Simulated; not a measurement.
A 4-atom cell of SrHfN2 (R-3m) from a materials database, relaxed with r2SCAN. It is trigonal, R-3m (No. 166); conventional cell a = 3.341 Å, c = 17.711 Å, 14.27 Å³ an atom. Sr is surrounded by 6 N at 2.63 Å; Hf is surrounded by 6 N at 2.26 Å; N is surrounded by 3 Hf at 2.26 Å and 3 Sr at 2.63 Å.

4 runs of the program on this cell differ in the functional (and in the settings that go with it). Levels are in eV from each run's valence top; v1 is the last filled band, c1 the first empty one.

Run A, mean stress -0.4 GPa (compression positive):
```tsv
point	v5	v3	v1	c1	c2	c3
Γ	-3.26	-0.23	0.00	4.17	4.95	4.95
T	-3.07	-2.11	-0.49	4.86	5.37	5.37
H₂	-3.84	-2.17	-1.72	4.60	6.09	6.91
```

Run B, mean stress 0.0 GPa (compression positive):
```tsv
point	v5	v3	v1	c1	c2	c3
Γ	-3.00	-0.20	0.00	2.81	3.44	3.44
T	-2.83	-1.89	-0.46	3.48	3.82	3.82
H₂	-3.47	-1.98	-1.52	3.17	4.60	5.30
```

Run C, mean stress -0.4 GPa (compression positive):
```tsv
point	v5	v3	v1	c1	c2	c3
Γ	-3.20	-0.23	0.00	3.48	4.23	4.23
T	-3.01	-2.06	-0.48	4.15	4.65	4.65
H₂	-3.77	-2.12	-1.68	3.89	5.36	6.18
```

Run D, mean stress +2.3 GPa (compression positive):
```tsv
point	v5	v3	v1	c1	c2	c3
Γ	-2.92	-0.20	0.00	2.39	3.06	3.06
T	-2.76	-1.96	-0.46	3.06	3.43	3.43
H₂	-3.44	-1.93	-1.48	2.77	4.16	4.85
```

**Question.** Match the runs to PBE, r2SCAN, HSE06, PBE0.

**Answer.** A is PBE0, B is r2SCAN, C is HSE06, D is PBE. In order of the gap: PBE 0.29, r2SCAN 0.63, HSE06 1.19, PBE0 1.85 eV. The stress vanishes for r2SCAN, which relaxed the cell.

The values are computed, spin-unpolarised, and not measurements.

No spin-orbit coupling is included; it can move band edges with weight on the heavy atoms by tenths of an eV.

The program warns that its thresholds are loose for a hybrid's stress.

Wall-clock times with 4 atoms in the input: PBE band structure, 4.3 s; PBE relaxation, 8.7 s; r2SCAN single point, 9.4 s; r2SCAN relaxation, 40 s; PBE0 single point, 2.6 min; HSE06 single point, 2.7 min. They ran on 2 threads of Arm Neoverse V2. Launch command: `dft run input.yaml --threads 2 --pin off --max-ram 2211MiB --backend cpu --events-out ev --progress --plain --runs-dir out`. Each time covers all that its run computed. The hosts were shared with other jobs. The program was a development build.
